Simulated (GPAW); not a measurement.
The system is InAs.

```
CELL_PARAMETERS angstrom
0.00000 3.01800 3.01800
3.01800 0.00000 3.01800
3.01800 3.01800 0.00000
ATOMIC_POSITIONS crystal
In 0.00000 0.00000 0.00000
As 0.75000 0.75000 0.75000
```

| Property | Result |
| --- | --- |
| Program | GPAW 26.7.0 |
| Task | relaxation of cell and atoms |
| Functional | revPBE |
| Potentials or basis | the program's PAW data sets (release 1.2.1) made for this functional |
| Cutoff | 600 eV |
| Basis | pw |
| k mesh | 8 × 8 × 8 |
| Occupations | fermi-dirac, width 0.05 eV |
| Spin | no spin polarisation |

At the start: pressure 5.3 GPa; volume 27.49 Å³/atom.

**Question.** Where does the relaxation end?

**Answer.** Over 4 steps the energy falls by 41.3 meV/atom and the volume is 30.15 Å³/atom (+9.7 %); space group F-43m (No. 216, to 0.05 Å).

The path:
```
step  energy change (eV)  largest force (eV/Å)  pressure (GPa)  volume (Å³)
   1              0.0000                0.0000            5.33        54.98
   2             -0.0319                0.0000            4.02        56.07
   3             -0.0820                0.0000            0.39        59.84
   4             -0.0827                0.0000            0.04        60.29
```

Final structure:
```
In As
1.0
     0.00000    3.11231    3.11231
     3.11231    0.00000    3.11231
     3.11231    3.11231    0.00000
In As
1 1
Direct
  0.00000 0.00000 0.00000
  0.75000 0.75000 0.75000
```

Caveat: the real-space grid changes only in steps as the cell moves.

The revPBE cell relaxation behind this (2 atoms in its input) needed 60 s of wall time on one thread of Arm Neoverse V1. The host was shared, so the time is rough.
